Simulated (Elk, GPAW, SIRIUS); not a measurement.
**PBEsol equilibrium volume of 12 crystals in 3 set-ups**

The same calculation (PBEsol, Γ-centred k mesh with a spacing near 0.25 Å⁻¹, Fermi-Dirac smearing of 0.05 eV, no spin-orbit coupling) was run on each cell with:

- A: Elk, APW+lo, large basis, all-electron
- B: SIRIUS, all-electron FP-LAPW
- C: GPAW, PAW data sets generated for this functional, cutoff 600 eV

Volumes are energy minima over scaled cells at fixed shape and fractions. Among the elements in a form other than the usual one at room conditions: Au, Ga, As, Sn. Not every cell is the stable form of its formula. Spin polarisation and spin-orbit coupling are off unless named.

```csv
crystal,A (Å³/atom),B (Å³/atom),C (Å³/atom)
"NbRh (P4/mmm, 2 atoms)",15.318,15.302,15.332
"NbRu (P4/mmm, 2 atoms)",15.481,15.470,15.440
"TaRu (P4/mmm, 2 atoms)",15.497,15.489,15.505
"TiAl (P-6m2, 2 atoms)",16.211,16.208,16.274
"NbW (Cmmm, 2 atoms)",16.436,16.433,16.390
"Au (P6_3/mmc, 2 atoms)",17.029,17.022,17.316
"Ga (Cmcm, 2 atoms)",18.000,17.969,18.164
"PtS (P4_2/mmc, 4 atoms)",18.320,18.309,18.331
As (Pm-3m),19.418,19.409,19.438
"In (I4/mmm, 1 atom)",25.573,25.507,25.400
"Sn (I4/mmm, 1 atom)",26.313,26.253,26.205
"BiTe (R-3m, 2 atoms)",32.214,32.178,32.042
```

Against the mean of the all-electron results, the mean absolute deviation is C 0.45 %. The largest single deviation is +1.71 %, for Au in C. The figures use the values as printed. The all-electron reference has errors of its own basis, so a deviation may be partly its. Meshes of this size aren't converged for metals, which the comparison doesn't need. The functional is the same throughout, so these differences measure potentials, basis sets and numerical settings.

Wall time of the runs: PBEsol equation of state in GPAW (12 runs), 25 s to 8.1 min each on 1 to 4 threads or MPI ranks. They ran on various AMD EPYC, Arm Neoverse and Intel Xeon processors. The hosts were shared, so the times are rough.
